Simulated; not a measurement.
# In2Pt (Damiaoite): convergence with k mesh

In2Pt (Damiaoite):

```
Pt In
1.0
     0.00000    3.18200    3.18200
     3.18200    0.00000    3.18200
     3.18200    3.18200    0.00000
Pt In
1 2
Direct
  0.00000 0.00000 0.00000
  0.75000 0.75000 0.75000
  0.25000 0.25000 0.25000
```

| Item | Value |
| --- | --- |
| Program | unnamed code |
| Task | convergence study |
| Functional | PBE |
| Potentials or basis | NC |
| Cutoff | 1143 eV (not typed: the program's choice for these potentials) |
| k mesh | 2 × 2 × 2 |
| Occupations | methfessel-paxton, width 0.05 eV |
| Spin | no spin polarisation |

These are the settings of the first run; the series varies k mesh, with any setting tied to it.

Hardware: 2 threads of Arm Neoverse V2, with other jobs on the host.

| k mesh | energy less the tightest run, at zero smearing (meV/atom) | pressure (GPa) | SCF cycles | CPU time (s) | peak memory (GiB) |
| --- | --- | --- | --- | --- | --- |
| 2 × 2 × 2 | 163.53 | 6.49 | 12 | 1.8 | 0.35 |
| 3 × 3 × 3 | 11.49 | 4.95 | 9 | 2.1 | 0.36 |
| 4 × 4 × 4 | 0.58 | 5.67 | 8 | 3.2 | 0.39 |
| 5 × 5 × 5 | 5.12 | 6.30 | 10 | 4.1 | 0.4 |
| 7 × 7 × 7 | 5.63 | 5.77 | 9 | 7.3 | 0.44 |
| 8 × 8 × 8 | 2.55 | 5.64 | 10 | 11 | 0.47 |
| 10 × 10 × 10 | -1.88 | 5.61 | 8 | 15 | 0.53 |
| 12 × 12 × 12 | 0.00 | 5.70 | 9 | 26 | 0.61 |

Against the tightest run, the pressure stays within 0.1 GPa from 7 × 7 × 7 on. Not settled before the last step: the energy (to 1 meV/atom). Meshes of other sizes hit other points, so gaps and Fermi surfaces needn't settle smoothly. The tightest run that finished is the yardstick and may itself not be fully converged.

Spin-orbit coupling is left out, which matters for the levels of Pt.
